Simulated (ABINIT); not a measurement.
CSO:

```
S O C
1.0
     3.29399    1.90179    2.02352
    -3.29399    1.90179    2.02352
     0.00000   -3.80357    2.02352
S O C
1 1 1
Direct
  0.54100 0.54100 0.54100
  0.99149 0.99149 0.99149
  0.79770 0.79770 0.79770
```

The cell comes from a database or a generator and needn't be the stable form of this composition.

Base run:

```yaml
Program: ABINIT 10.8.3 (patched build)
Functional: LDA
Potentials_or_basis: JTH PAW LDA v2.0
Cutoff: 626 eV
k_mesh: 7 × 7 × 7
Occupations: fermi-dirac, width 0.05 eV
Spin: no spin polarisation
```

Its results: band gap on the k mesh 4.76 eV, indirect (least direct gap 4.90 eV).

Task: The run is repeated on the same cell with these changes: functional from LDA to TB-mBJ; cutoff from 626 eV to 762 eV; fine-grid cutoff from 1224.51 eV to 1360.57 eV. What comes out?

Result: Band gap on the k mesh 5.81 eV, indirect (least direct gap 5.87 eV).

Caveats: the atomic spheres overlap; forces of over 1 eV/Å show positions far from the minimum, so gaps and moduli don't describe the material at rest (some runs); the constant c of TB-mBJ comes from the pseudo density here, which moves gaps by up to 0.3 eV between sets of potentials (some runs).

Not every run made on this cell is shown here.

Wall times with 3 atoms in the input: LDA band structure, 34 s on 4 MPI ranks of AMD EPYC 7R43 (Zen 3); TB-mBJ band structure, 5.3 min on 4 MPI ranks of Intel Xeon Platinum 8488C (Sapphire Rapids). Launch command: `mpirun --bind-to none -np 4 abinit run.abi > log 2>&1`. Each time covers all that its run computed. The hosts were shared with other jobs.
